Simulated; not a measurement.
# BW (Cmcm): notebook

Aim: see how the results for BW move with the level of theory and the settings. Levels: PBE, PBEsol. Tasks: phonons.

Program: an electronic-structure code. These are calculated values, not measurements. Logs are shortened: lines on timing, memory, paths and dates and some standing lists are left out, and cuts for length are marked.

## 1. The crystal as given

It takes space group Cmcm (No. 63, orthorhombic). The conventional cell has a = 3.162 Å, b = 8.482 Å, c = 3.095 Å, α = 90.00°, β = 90.00°, γ = 90.00°. W (site symmetry m2m) is surrounded by 7 B at 2.32 to 2.50 Å. B (site symmetry m2m) has 2 B at 1.86 Å as nearest neighbours.

The cell comes from a database or a generator and needn't be the stable form of this composition.

## 2. Phonons, PBE

Contents of input.yaml:

```yaml
crystal:
  lattice:
    - [1.58090606, -4.24111568, 0.0]
    - [1.58090606, 4.24111568, 0.0]
    - [0.0, 0.0, 3.0951265]
  atoms:
    - { symbol: W, position: [0.14461477, 0.85538523, 0.25] }
    - { symbol: W, position: [0.85538523, 0.14461477, 0.75] }
    - { symbol: B, position: [0.43897816, 0.56102184, 0.25] }
    - { symbol: B, position: [0.56102184, 0.43897816, 0.75] }
kpoints:
  mp_grid: { grid: [9, 9, 9] }
scf:
  occupations: { method: fermi_dirac, width: 0.05 }
hamiltonian:
  xc: pbe
  pseudopotentials: { kind: all_electron, lapw: { basis_error: 0.002 } }
output: {}
phonons:
  method: fd
  supercell: [1, 1, 1]
```

Potentials or basis: all-electron LAPW, scalar-relativistic.

Launch:

```bash
> dft run input.yaml --threads 2 --pin off --max-ram 6144MiB --backend cpu --events-out ev --progress --plain --runs-dir out
```

The program printed:

```text
Warning: RAYON_NUM_THREADS=2 ignored (pool sized by the plan → 2); use --threads N
LAPW: plane waves up to 8.380 Å⁻¹, error target 2.0e-3 eV per atom; small_component_spin mean_spin; B in spheres of 0.889 Å, 5 of its electrons in bands, Dirac shells []; W in spheres of 1.365 Å, 38 of its electrons in bands, Dirac shells [] (how accurate: hamiltonian.pseudopotentials.lapw.basis_error, Limitations)
Engine: dft, x86_64-unknown-linux-gnu
Pseudopotentials: kind: all_electron
Pseudopotential: W, LAPW, valence charge 38, lapw/all_electron/scalar/gaussian/W, Koelling and Harmon's equation, gaussian nucleus
Pseudopotential: B, LAPW, valence charge 5, lapw/all_electron/scalar/gaussian/B, Koelling and Harmon's equation, gaussian nucleus
Functional definition: PBE
  parameter kappa = 0.804
  parameter beta = 0.06672455060314922
  exchange = pbe_x(kappa = kappa, mu = beta*pi^2/3)
  correlation = pbe_c(beta = beta)
Crystal: 4 atoms, lattice volume = 41.504 Å³
Basis set: ecut = 267.5321902598087 eV, 403 PW (Γ), FFT grids on a1+a2, a2, a3, exchange–correlation at level 2
Bands: 52, of which v1, the nominal top of the filled ones, is band 43 counted from 1 (42 counted from 0)
Symmetry: 8 space group operations
k-points: 125 of 729
Non-local potential: W, projectors of the file, none
Non-local potential: B, projectors of the file, none
Initial density: superposition of atomic densities (chi_scale 0.1, normalization cell, long waves kept (reshape's long-wave potential 0.00 eV rms))
Initial wavefunctions: plane waves of lowest kinetic energy (no species holds an atomic orbital)
Functional: x = pbe(κ = 0.804, μ = 0.2195149727645171), c = pbe(β = 0.06672455060314922)
iter 1 solved again at ethr=4.76e-3 eV; its pass at ethr=1.00e-1 eV (dr2=4.10e0 eV) is discarded
SCF iter   1: F=—  HF=-879759.920339 eV  |F-HF|=—  |Δ(HF+E_count)|=         —  Δρ=7.27e-2  dr2=4.10e0  ethr=4.76e-3  ⟨swp⟩=2.0  Hψ=41627  notcnv=0
preconditioner: auto → Kerker (q_TF=auto, 3.081 Å⁻¹)  [metal: Δε(μ)=0.084 eV  Ē_g=27.085 eV  σ=0.050 eV  W_gap=0.39  n_scr=26 (ndim 8)  ℏωp=43.9 eV  f_vac=0.000  D(μ)=1.60/eV (n_scr^D=12)]
SCF iter   2: F=—  HF=-879758.409145 eV  |F-HF|=—  |Δ(HF+E_count)|=    1.51e0  Δρ=2.41e-2  dr2=4.83e-1  ethr=4.76e-3  ⟨swp⟩=3.0  Hψ=19192  notcnv=0
SCF iter   3: F=—  HF=-879758.314616 eV  |F-HF|=—  |Δ(HF+E_count)|=   9.45e-2  Δρ=1.70e-2  dr2=2.44e-1  ethr=5.61e-4  ⟨swp⟩=2.0  Hψ=19688  notcnv=0
SCF iter   4: F=—  HF=-879758.270590 eV  |F-HF|=—  |Δ(HF+E_count)|=         —  Δρ=8.04e-3  dr2=5.44e-2  ethr=2.84e-4  ⟨swp⟩=2.0  Hψ=19645  notcnv=0
the basis was enlarged: its passes take 359.9 KiB over the memory plan, 2 of 2 planned eigensolver slots
iter 5 solved again at ethr=1.40e-6 eV; its pass at ethr=6.32e-5 eV (dr2=1.20e-3 eV) is discarded
SCF iter   5: F=—  HF=-879758.260389 eV  |F-HF|=—  |Δ(HF+E_count)|=   1.02e-2  Δρ=1.81e-3  dr2=1.20e-3  ethr=1.40e-6  ⟨swp⟩=2.0  Hψ=33263  notcnv=0
SCF iter   6: F=—  HF=-879758.260447 eV  |F-HF|=—  |Δ(HF+E_count)|=   5.87e-5  Δρ=5.88e-4  dr2=1.82e-4  ethr=1.40e-6  ⟨swp⟩=2.0  Hψ=18819  notcnv=0
SCF iter   7: F=—  HF=-879758.260424 eV  |F-HF|=—  |Δ(HF+E_count)|=   2.37e-5  Δρ=1.00e-4  dr2=4.00e-6  ethr=2.11e-7  ⟨swp⟩=2.0  Hψ=18819  notcnv=0
[... 21 lines left out ...]
SCF 2 converged in 9 iterations: F = -879758.259678 eV  dr2 = 9.05e-11
iter 1 solved again at ethr=1.89e-6 eV; its pass at ethr=1.00e-1 eV (dr2=1.62e-3 eV) is discarded
SCF iter   1: F=—  HF=-879758.259833 eV  |F-HF|=—  |Δ(HF+E_count)|=         —  Δρ=1.18e-3  dr2=1.63e-3  ethr=1.89e-6  ⟨swp⟩=4.0  Hψ=80265  notcnv=0
preconditioner: auto → Kerker (q_TF=auto, 3.081 Å⁻¹)  [metal: Δε(μ)=0.003 eV  Ē_g=28.107 eV  σ=0.050 eV  W_gap=0.02  n_scr=26 (ndim 8)  ℏωp=43.9 eV  f_vac=0.000  D(μ)=1.44/eV (n_scr^D=8)]
SCF iter   2: F=—  HF=-879758.259581 eV  |F-HF|=—  |Δ(HF+E_count)|=   2.53e-4  Δρ=8.07e-4  dr2=7.77e-4  ethr=1.89e-6  ⟨swp⟩=2.0  Hψ=30856  notcnv=0
[... 45 lines left out ...]
SCF iter   9: F=-879758.259853 eV  HF=-879758.259853 eV  |F-HF|=1.28e-9  |Δ(HF+E_count)|=   3.38e-9  Δρ=8.77e-7  dr2=3.11e-10  ethr=6.98e-12 (applied; sched 4.98e-12)  ⟨swp⟩=2.0  Hψ=30855  notcnv=0
SCF 6 converged in 9 iterations: F = -879758.259853 eV  dr2 = 3.11e-10
iter 1 solved again at ethr=6.83e-7 eV; its pass at ethr=1.00e-1 eV (dr2=5.88e-4 eV) is discarded
SCF iter   1: F=—  HF=-879758.260028 eV  |F-HF|=—  |Δ(HF+E_count)|=         —  Δρ=8.97e-4  dr2=5.90e-4  ethr=6.83e-7  ⟨swp⟩=4.1  Hψ=82588  notcnv=0
preconditioner: auto → Kerker (q_TF=auto, 3.081 Å⁻¹)  [metal: Δε(μ)=0.044 eV  Ē_g=28.105 eV  σ=0.050 eV  W_gap=0.21  n_scr=26 (ndim 8)  ℏωp=43.9 eV  f_vac=0.000  D(μ)=1.43/eV (n_scr^D=8)]
SCF iter   2: F=—  HF=-879758.259906 eV  |F-HF|=—  |Δ(HF+E_count)|=   1.23e-4  Δρ=5.96e-4  dr2=2.60e-4  ethr=6.83e-7  ⟨swp⟩=2.0  Hψ=30856  notcnv=0
SCF iter   3: F=—  HF=-879758.259822 eV  |F-HF|=—  |Δ(HF+E_count)|=   8.38e-5  Δρ=2.17e-4  dr2=5.09e-5  ethr=3.03e-7  ⟨swp⟩=3.0  Hψ=31604  notcnv=0
SCF iter   4: F=—  HF=-879758.259810 eV  |F-HF|=—  |Δ(HF+E_count)|=   1.20e-5  Δρ=9.79e-5  dr2=7.02e-6  ethr=5.92e-8  ⟨swp⟩=2.0  Hψ=30856  notcnv=0
iter 5 solved again at ethr=7.40e-10 eV; its pass at ethr=8.16e-9 eV (dr2=6.37e-7 eV) is discarded
SCF iter   5: F=—  HF=-879758.259807 eV  |F-HF|=—  |Δ(HF+E_count)|=   2.93e-6  Δρ=3.18e-5  dr2=6.36e-7  ethr=7.40e-10  ⟨swp⟩=2.0  Hψ=52692  notcnv=0
SCF iter   6: F=—  HF=-879758.259807 eV  |F-HF|=—  |Δ(HF+E_count)|=   3.49e-7  Δρ=1.38e-5  dr2=1.07e-7  ethr=7.39e-10  ⟨swp⟩=2.0  Hψ=30864  notcnv=0
SCF iter   7: F=—  HF=-879758.259807 eV  |F-HF|=—  |Δ(HF+E_count)|=   3.59e-8  Δρ=7.12e-6  dr2=2.83e-8  ethr=1.24e-10  ⟨swp⟩=2.0  Hψ=30856  notcnv=0
SCF iter   8: F=—  HF=-879758.259807 eV  |F-HF|=—  |Δ(HF+E_count)|=   7.22e-9  Δρ=2.48e-6  dr2=3.91e-9  ethr=3.29e-11  ⟨swp⟩=2.0  Hψ=30856  notcnv=0
SCF iter   9: F=-879758.259807 eV  HF=-879758.259807 eV  |F-HF|=3.49e-10  |Δ(HF+E_count)|=   1.28e-9  Δρ=9.50e-7  dr2=3.72e-10  ethr=7.02e-12 (applied; sched 4.54e-12)  ⟨swp⟩=2.0  Hψ=30856  notcnv=0
SCF 7 converged in 9 iterations: F = -879758.259807 eV  dr2 = 3.72e-10
SCF converged after 11 iterations
Free energy (F): -879758.260424 eV
Harris-Foulkes:  -879758.260424 eV  (|F-HF|=2.33e-10)
Internal energy: -879758.248515 eV  (E = F + TS)
E sigma→0 (E₀):  -879758.254469 eV
Entropy (-TS):   -0.011908 eV (-2.977 meV/atom)
Fermi energy:    26.892140 eV
--- Per-component energies (eV) ---
  E_band       = -4729.879524
  E_kinetic    = 985115.906304
  E_xc         = -17892.212340
  E_electrostatic = -1846981.942480  (all electrons and nuclei)
  E_smearing   = -0.011908  (= −TS)
  E_closure    = 0.000000  (closes the sum)
  E_atoms      = -879720.551369  (free atoms, spherical and without spin; not in F)
  Σ components = -879758.260424   (vs F -879758.260424, Δ=0.00e0)
  Basis errors (estimates in eV, not in F): energy 7.2e-4 per atom: plane waves 6.5e-4 (3.5e-4 summed), levels above the bands 1.2e-64, relativity 6.9e-8, radial functions 6.2e-5, core shells 2.6e-6; eigenvalues (radial functions only) 2.1e-6; not estimated: angular momenta, meshes, grids; target (lapw.basis_error) 2.0e-3; muffin-tin radii B 0.889 Å, W 1.365 Å
--- Forces (eV/Å), atoms counted from 1 ---
  atom   1  W      0.00000000    -0.02712395     0.00000000
  atom   2  W      0.00000000     0.02712395     0.00000000
  atom   3  B      0.00000000     0.00311521     0.00000000
  atom   4  B      0.00000000    -0.00311521     0.00000000
  max |Σ_I F_I| component: 0.00e0 eV/Å
--- Band table (eV; the first three rows and the last of 125) ---
  k-point 0: bands = ["-206.7562", "-206.7562", "-206.7446", "-206.7446", "-206.7282", "-206.7282", "-206.7279", "-206.7279", "-206.7244", "-206.7243", "-147.5699", "-147.5648", "-47.7287", "-47.6235", "-12.4296", "-12.0440", "-12.0439", "-11.8173", "-11.6436", "-11.6267", "-1.9251", "-1.9238", "-1.9223", "-1.9207", "-1.9195", "-1.9190", "-1.9189", "-1.9135", "-1.9076", "-1.9005", "-1.8998", "-1.8976", "-1.8940", "-1.8788", "12.6496", "17.8511", "21.3494", "21.7991", "22.1526", "22.3064", "24.0513", "25.5623", "26.1297", "26.8581", "28.0281", "28.0409", "29.0929", "30.8631", "30.9658", "34.1178", "34.2523", "34.2910"]
  k-point 1: bands = ["-206.7562", "-206.7562", "-206.7446", "-206.7446", "-206.7282", "-206.7282", "-206.7279", "-206.7279", "-206.7244", "-206.7243", "-147.5697", "-147.5650", "-47.7241", "-47.6252", "-12.4044", "-12.0710", "-12.0333", "-11.8202", "-11.6921", "-11.6451", "-1.9255", "-1.9249", "-1.9233", "-1.9211", "-1.9208", "-1.9179", "-1.9175", "-1.9129", "-1.9067", "-1.9000", "-1.8989", "-1.8974", "-1.8953", "-1.8791", "12.8607", "18.0495", "20.8474", "21.9653", "22.0085", "22.5038", "23.8179", "24.9767", "26.1123", "27.0984", "27.9312", "28.1202", "29.0088", "31.2458", "31.9322", "33.6708", "33.9771", "34.5404"]
  k-point 2: bands = ["-206.7562", "-206.7562", "-206.7446", "-206.7446", "-206.7282", "-206.7282", "-206.7279", "-206.7279", "-206.7244", "-206.7243", "-147.5693", "-147.5654", "-47.7113", "-47.6307", "-12.3340", "-12.1344", "-12.0041", "-11.8301", "-11.8154", "-11.7006", "-1.9282", "-1.9258", "-1.9245", "-1.9232", "-1.9225", "-1.9175", "-1.9138", "-1.9105", "-1.9048", "-1.9003", "-1.8981", "-1.8972", "-1.8953", "-1.8800", "13.4626", "18.5369", "19.7796", "21.7095", "22.3699", "22.8262", "23.1815", "23.7922", "26.3433", "27.7084", "28.0993", "28.3736", "29.0655", "31.4845", "32.7957", "33.5722", "33.8301", "35.2487"]
  k-point 124: bands = ["-206.7562", "-206.7561", "-206.7446", "-206.7446", "-206.7282", "-206.7282", "-206.7279", "-206.7279", "-206.7244", "-206.7244", "-147.5678", "-147.5669", "-47.6681", "-47.6599", "-12.4627", "-12.4403", "-11.9312", "-11.8683", "-11.6967", "-11.6754", "-1.9270", "-1.9262", "-1.9242", "-1.9238", "-1.9226", "-1.9198", "-1.9104", "-1.9075", "-1.9037", "-1.9004", "-1.8991", "-1.8984", "-1.8934", "-1.8877", "15.7938", "16.7222", "20.3519", "21.3539", "22.7754", "22.9762", "23.1697", "23.8738", "25.3713", "26.3423", "26.6646", "27.3844", "29.0361", "29.4707", "35.4334", "35.5077", "35.8131", "36.6213"]
--- Phonons: 6 displaced members + reference (amplitude 0.01 Å, Σ member SCF iterations 53) ---
  symmetry images taken by strict's conditions (phonons.symmetry_images: auto; settled by no image being taken that strict refuses)
  ASR residual: 1.775e-3 → 0.000e0 eV/Å²; symmetrization residual: 4.258e-3 eV/Å²
  largest component of a force at the reference: 2.7e-2 eV/Å
  ASR residual per site (eV/Å²): 1.50e-3 1.50e-3 1.78e-3 1.78e-3
  Γ frequencies (cm⁻¹): 0.00 0.00 0.00 160.00 168.62 211.20 478.52 488.57 568.18 579.07 585.27 654.76
  density of states and harmonic sums: on the 21×21×20 q-mesh, interpolated from the force constants of a 1×1×1 supercell (no non-analytic term)
  largest difference from the sums on the solved wave vectors: F 4.72e-1 eV, S 7.31e-4 and C_V 2.58e-4 eV/K
  zero-point energy: 0.260656 eV/cell   skipped modes (ω ≤ 0): 3   left out of the sums: 2.83e-5 of the cell's modes: C_V's classical limit lies that fraction below 3 k_B per atom; for a crystal, a wire or a layer, F and S can be off by more, and a phonons.interpolated_qmesh denser along its periods is the remedy for the sampling
```

Run time: 22 min. Hardware: 2 threads of Intel Xeon at 2.50GHz (Skylake/Cascade Lake), shared host; peak memory 1.1 GiB.

Results:

```
Free energy                   : -879758.2604 eV
Largest force                 : 0.027 eV/Å
Band gap on the k mesh        : none (metal or under the smearing width)
Highest phonon frequency at Γ : 655 cm⁻¹
```

Forces in eV/Å, atoms in the order of the input:
```
W    0.000 -0.027  0.000
W    0.000  0.027  0.000
B    0.000  0.003  0.000
B    0.000 -0.003  0.000
```

Phonon frequencies in cm⁻¹ (negative: imaginary):
```
              q point                                frequencies
(0.000, 0.000, 0.000)  0 0 0 160 169 211 479 489 568 579 585 655
```

Caveat: a metal's response needs a denser mesh.

[end of part 1 of 2]
